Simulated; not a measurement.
Sn2Ir:

```
Ir Sn
1.0
     0.00000    3.16900    3.16900
     3.16900    0.00000    3.16900
     3.16900    3.16900    0.00000
Ir Sn
1 2
Direct
  0.00000 0.00000 0.00000
  0.75000 0.75000 0.75000
  0.25000 0.25000 0.25000
```

| Property | Result |
| --- | --- |
| Program | unnamed code |
| Task | relaxation of cell and atoms |
| Functional | PBEsol |
| Dispersion | D3(BJ) |
| Potentials or basis | built-in PAW |
| Cutoff | 420 eV (not typed: the program's choice for these potentials) |
| k mesh | 7 × 7 × 7 |
| Occupations | fermi-dirac, width 0.05 eV |
| Spin | no spin polarisation |

At the start: volume 21.22 Å³/atom.

Task: How do energy, volume and symmetry change on relaxing?

Result: It ends after 4 steps and the volume is 20.66 Å³/atom (-2.6 %); space group Fm-3m (No. 225, to 0.05 Å).

Step by step:
```csv
step,energy change (eV),largest force (eV/Å),volume (Å³)
1,0.0000,0.0000,63.65
2,-0.0196,0.0000,62.18
3,-0.0200,0.0000,61.98
4,-0.0190,0.0000,61.98
```

Final structure:
```
CELL_PARAMETERS angstrom
0.00000 3.14096 3.14096
3.14096 0.00000 3.14096
3.14096 3.14096 0.00000
ATOMIC_POSITIONS crystal
Ir 0.00000 0.00000 0.00000
Sn 0.75000 0.75000 0.75000
Sn 0.25000 0.25000 0.25000
```

Caveat: the plane-wave basis is chosen anew once the cell has moved, so the energies of steps on either side of that aren't comparable; pairwise dispersion overbinds metals, which lowers pressure and volume; the PAW data sets come from PBE, with cores solved anew for the run's functional, which leaves a small shift of forces and pressure.

Cost: a run of the PBEsol+D3(BJ) cell relaxation behind this (3 atoms in its input) needed 7.3 s of wall time on one thread of Intel Xeon at 2.3 GHz, with a peak memory of 0.38 GiB. Launch command: `dft run input.yaml --threads 1 --pin off --max-ram 3584MiB --backend cpu --events-out ev --progress --plain --runs-dir out`. The host was shared, so the time is rough. The program was a development build.
